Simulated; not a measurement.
## Structures of CaC₂: which is lowest?

Plane-wave DFT with scalar-relativistic PAW potentials, cutoff 420 eV, Γ-centred meshes chosen by cell and gap, Gaussian smearing with energies taken to zero width. Every cell was relaxed (cell and atoms) in a run of its own, within the symmetry of its start. Functional: PBEsol.

Relaxed structures (starts from databases or built by putting these elements on another compound's sites):
A. C2/c, 6 atoms in the computed cell, a = 6.519 Å, b = 4.085 Å, c = 7.290 Å, β = 106.1°; sites (symmetry × multiplicity) Ca 2 × 4, C 1 × 8; start: database
B. Immm, 6 atoms in the computed cell, a = 3.734 Å, b = 4.844 Å, c = 5.261 Å; sites (symmetry × multiplicity) Ca mmm × 2, C m2m × 4; start: database
C. I4/mmm, 3 atoms in the computed cell, a = 3.820 Å, c = 6.338 Å; sites (symmetry × multiplicity) Ca 4/mmm × 2, C 4mm × 4; start: database
D. R-3m, 3 atoms in the computed cell, a = 3.824 Å, c = 11.684 Å; sites (symmetry × multiplicity) Ca -3m × 3, C 3m × 6; start: database

Task: Rank them by energy. Could pressure change the order?

Result:
```csv
structure,group,E − E(lowest) (meV/atom),V (Å³/atom),gap on mesh (eV)
A,C2/c,0.0,15.54,1.75
C,I4/mmm,5.1,15.42,1.05
B,Immm,6.5,15.86,2.16
D,R-3m,50,16.44,2.51
```

A is lowest, 5 meV/atom under C. The two lowest differ in volume by under 3 %, too little for a first-order estimate of what pressure does to that pair (other pairs aren't weighed here); with rigid cells even 3 % in favour of the higher one would need about 2 GPa. Other structures may lie lower than all of these, and vibrations aren't counted.

Time and hardware: 4 timed runs behind this (PBEsol cell relaxation; inputs of 3 to 6 atoms) needed 5.8 to 87 s of wall time each, on 1 to 2 threads of Arm Neoverse V1 or Arm Neoverse V2 (where recorded). Launch command of the longest: `dft run input.yaml --threads 1 --pin off --max-ram 3072MiB --backend cpu --events-out ev --progress --plain --runs-dir out`. Some hosts were shared, and the program was a development build.
